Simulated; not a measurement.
ZnCd3S4 (P-43m) by several functionals

All numbers come from an electronic-structure code. (Simulation; no magnetic order is allowed.)

ZnCd3S4 (P-43m) from a database structure, relaxed with r2SCAN. The symmetry is P-43m (No. 215, cubic); a = 5.753 Å in the conventional setting, 23.80 Å³ an atom. Around Zn lie 4 S at 2.36 Å; around Cd lie 4 S at 2.54 Å; around S lie 1 Zn at 2.36 Å and 3 Cd at 2.54 Å.

```
Zn Cd S
1.0
     5.75317    0.00000    0.00000
     0.00000    5.75317    0.00000
     0.00000    0.00000    5.75317
Zn Cd S
1 3 4
Cartesian
  0.0000 0.0000 0.0000
  0.0000 2.8766 2.8766
  2.8766 2.8766 0.0000
  2.8766 0.0000 2.8766
  4.3926 4.3926 1.3605
  4.3926 1.3605 4.3926
  1.3605 4.3926 4.3926
  1.3605 1.3605 1.3605
```

Relaxed lattice by functional, symmetry kept:
```json
{"functional": "PBE", "k mesh": "4×4×4", "a (Å)": "5.803", "volume (Å³/atom)": "24.43"}
{"functional": "r2SCAN", "k mesh": "4×4×4", "a (Å)": "5.753", "volume (Å³/atom)": "23.80"}
```

On this one geometry the levels give:
```
  level  k mesh  gap (eV)    kind  edges  least direct gap (eV)        rough cost
    PBE   4×4×4      1.28  direct      Γ                   1.28   40 core-seconds
PBE+SOC   4×4×4      1.26  direct      Γ                   1.26  100 core-seconds
 r2SCAN   4×4×4      1.74  direct      Γ                   1.74   25 core-seconds
  HSE06   4×4×4      2.33  direct      Γ                   2.33    7 core-minutes
   PBE0   4×4×4      2.97  direct      Γ                   2.97    6 core-minutes
```
PBE, PBE+SOC: smearing of 0.02 eV; the others have fixed occupations.
Wave cutoffs: 420 eV, 500 eV (r2SCAN).
Costs come from shared machines and give only the order; PBE's includes the band path. The runs had 4 threads of Arm Neoverse V2, on a shared host.

HSE06 gives a direct gap of 2.33 eV at Γ. Spin-orbit coupling changes the PBE gap by -0.017 eV, to 1.26 eV; at Γ the threefold valence level splits into a fourfold and a twofold level 0.052 eV apart, the fourfold one on top.

r2SCAN covers 44 % of the step from PBE to HSE06. For gaps to 0.1 eV, spin-orbit coupling (up to 0.017 eV on PBE's least or direct gap) can be left out. Among these functionals the gap stays direct.

r2SCAN (ground state on 4×4×4): ε∞: 5.52 in all directions. Born charges, averaged over directions: Zn +2.07, Cd +2.18, S -2.15 e.

Only the levels marked +SOC include spin-orbit coupling.

The meshes of the hybrids are coarse, so their gaps aren't converged to the digits shown.
